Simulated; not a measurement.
Runs of the program on Ni3Ge. Symmetry: Pm-3m, No. 221, cubic system. Conventional cell: a = 3.530 Å, b = 3.530 Å, c = 3.530 Å, α = 90.00°, β = 90.00°, γ = 90.00°. Around Ge (site symmetry m-3m) lie 12 Ni at 2.50 Å. Around Ni (site symmetry 4/mmm) lie 4 Ge at 2.50 Å and 8 Ni at 2.50 Å. The cell comes from a database or a generator and needn't be the stable form of this composition.

| spin | fixed moment (μB) | pressure (GPa) | moment (μB) |
| --- | --- | --- | --- |
| collinear, ferromagnetic start | 4.5 | 27.4 | 4.50 |
| collinear, ferromagnetic start | 0.8 | (a) | 0.80 |
| collinear, ferromagnetic start | 3.8 | (b) | 3.80 |
| collinear, ferromagnetic start | 2.2 | 13.2 | 2.20 |
| collinear, ferromagnetic start | 6.0 | 41.6 | 6.00 |
| collinear, program default start | 0.0 | 8.5 | 0.00 |
| collinear, ferromagnetic start | 1.5 | 10.8 | 1.50 |
| collinear, ferromagnetic start | 3.0 | 17.0 | 3.00 |

Alike in all rows: task single point; level PBE; potentials or basis built-in PAW; cell as given; k mesh 6 × 6 × 6; cutoff (eV) 420; smearing fermi-dirac 0.05 eV.

Task: Fill in the values left out.

Result: (a) 9.3; (b) 21.8.

Caveats: the total moment is fixed, so each spin has its own Fermi level; the thresholds are loose for stress; the pressure on the cell as given is tens of GPa (some runs).

Cost: 8 timed runs behind this (PBE single point; inputs of 4 atoms) needed 1.6 to 4.8 s of wall time each (median 3.1 s), on 2 threads of Arm Neoverse V1. Launch command: `dft run input.yaml --threads 2 --pin off --max-ram 5632MiB --backend cpu --events-out ev --progress --plain --runs-dir out`. The hosts were shared, and the program was a development build.
